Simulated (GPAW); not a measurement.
Runs of GPAW 26.7.0 on Ti. Symmetry: P6/mmm, No. 191, hexagonal system. The conventional cell has a = 4.567 Å, b = 4.567 Å, c = 2.826 Å, α = 90.00°, β = 90.00°, γ = 120.00°. Ti (site symmetry -6m2) has 11 Ti at 2.64 to 2.99 Å as nearest neighbours. Ti (site symmetry 6/mmm) is surrounded by 14 Ti at 2.83 to 2.99 Å. This isn't the form of Ti at room conditions, which is hcp.

```csv
task,level,potentials or basis,cell,k mesh,cutoff (eV),maxiter,optimizer,fmax,max steps,convergence,gap on the mesh (eV),pressure (GPa),relaxed volume (Å³/atom)
relaxation of cell and atoms,PBEsol+D3,"PAW data sets generated in the run's folder for this functional, pw",relaxed,5 × 5 × 7,600,150,BFGS,0.02 eV/Å,60,density=1e-05 forces=0.0001,none,-0.1,(a)
relaxation of cell and atoms,PBEsol+D3(BJ)+ATM,"PAW data sets generated in the run's folder for this functional, pw",relaxed,5 × 5 × 7,600,150,BFGS,0.02 eV/Å,60,density=1e-05 forces=0.0001,none,-0.1,15.74
relaxation of cell and atoms,PBEsol+D3(BJ),"PAW data sets generated in the run's folder for this functional, pw",relaxed,5 × 5 × 7,600,150,BFGS,0.02 eV/Å,60,density=1e-05 forces=0.0001,none,0.0,15.58
single point,r2SCAN,"GPAW PAW data sets (gpaw-data 1.2.1), pw",volume scaled by 0.96,6 × 6 × 8,500,120,-,-,-,default,none,5.5,-
relaxation of cell and atoms,PBEsol+D4,"PAW data sets generated in the run's folder for this functional, pw",relaxed,5 × 5 × 7,600,150,BFGS,0.02 eV/Å,60,density=1e-05 forces=0.0001,none,-0.1,16.27
relaxation of cell and atoms,PBEsol,"PAW data sets generated in the run's folder for this functional, pw",relaxed,5 × 5 × 7,600,150,BFGS,0.02 eV/Å,60,density=1e-05 forces=0.0001,none,-0.1,(b)
```

Alike in all rows: no spin polarisation; smearing fermi-dirac 0.05 eV.

Problem. Estimate the missing entries.

Solution. (a) 15.78; (b) 16.43.

Caveats: the real-space grid changes only in steps as the cell moves (some runs); pairwise dispersion overbinds metals, which lowers pressure and volume (some runs); the cutoff is short for stress and forces, so pressures can be off by a GPa or more (some runs); the PAW data sets were made with another functional, which shifts forces and pressure a little (some runs).

A gap of «none» marks a metal or a gap under the smearing width.

Run times: 6 timed runs behind this (inputs of 3 atoms) took 70 to 76 s of wall time each (median 74 s), on one thread of Arm Neoverse V2 or Intel Xeon 6975P-C (Granite Rapids). For example: PBEsol+D3(BJ) cell relaxation, 70 s; PBEsol+D4 cell relaxation, 73 s; r2SCAN single point, 73 s; PBEsol+D3 cell relaxation, 76 s; PBEsol cell relaxation, 76 s. This isn't a like-for-like benchmark. The hosts were shared, so the times are rough.
